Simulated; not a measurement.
# Epitaxial strain in Te: moduli and critical thickness

Computed with an electronic-structure code, DFT PBE+D3(BJ), scalar-relativistic, plane waves, PAW. Run with 420 eV cutoff, 12×12×8 k-mesh, Gaussian smearing of 0.10 eV, no spin polarisation.

Starting point, cell and atoms relaxed:

```
Te
1.0
     4.31812    0.00000    0.00000
    -2.15906    3.73960    0.00000
     0.00000    0.00000    5.96672
Te
3
Direct
  0.28468 0.00000 0.16667
  0.00000 0.28468 0.83333
  0.71532 0.71532 0.50000
```

The a-b plane is strained alike in both directions, as on a substrate, while c and the atoms relax within the symmetry that the strain leaves. Stress is positive in compression; energies are free energies at the smearing used, per atom. In a metal the modulus and the response of c depend on the k mesh and the smearing, and in simple metals such as Al they can be off by tens of per cent.

| strain (%) | c (Å) | σ in plane (GPa) | ΔE (meV/atom) |
| --- | --- | --- | --- |
| -1.0 | 6.0162 | 0.39 | 0.69 |
| +0.0 | 5.9667 | -0.02 | 0.00 |
| +1.0 | 5.9185 | -0.41 | 0.94 |

Question: Get the biaxial modulus twice, from the stresses and from the energies of the innermost pair.

Answer: From stress: M = −Δσ/Δε = (0.39 − (-0.41)) / 0.020 = 40 GPa. Two in-plane directions each store σε/2, so the energy density is Mε²: M = (mean ΔE)/(V ε²) = 0.81 meV / (32.117 Å³ × 0.010²) × 0.16022 GPa Å³/meV = 41 GPa. The two agree.

Question: How does c respond, and up to what thickness can a film with 1 % or 2 % misfit stay coherent on a thick substrate?

Answer: c answers with ε_c = −0.82 ε. In an isotropic solid that ratio is 2ν/(1 − ν), so ν = r/(2 + r) = 0.29. A film of thickness h stores Mε²h per area, 4.0 mJ/m² per nm at 1 %. The Matthews–Blakeslee balance for pure edge misfit dislocations, h = b/(8πf(1 + ν)) × (ln(h/b) + 1), with b taken as the in-plane vector a = 4.32 Å, solved by iteration, gives 4.4 nm at f = 1 % and 1.5 nm at 2 %. This is an isotropic estimate in which the moduli cancel; the real Burgers vector, glide system, anisotropy and slow kinetics can shift it by a factor of a few, mostly upward.

Time and hardware: 4 of the runs behind this (inputs of 3 atoms) took 25 s to 2.1 min of wall time each, on one thread (processor not recorded). Among them: PBE+D3(BJ) single point, 25 s; PBE+D3(BJ) cell relaxation (2 runs), 2 to 2.1 min each. This isn't a like-for-like benchmark. The program was a development build.
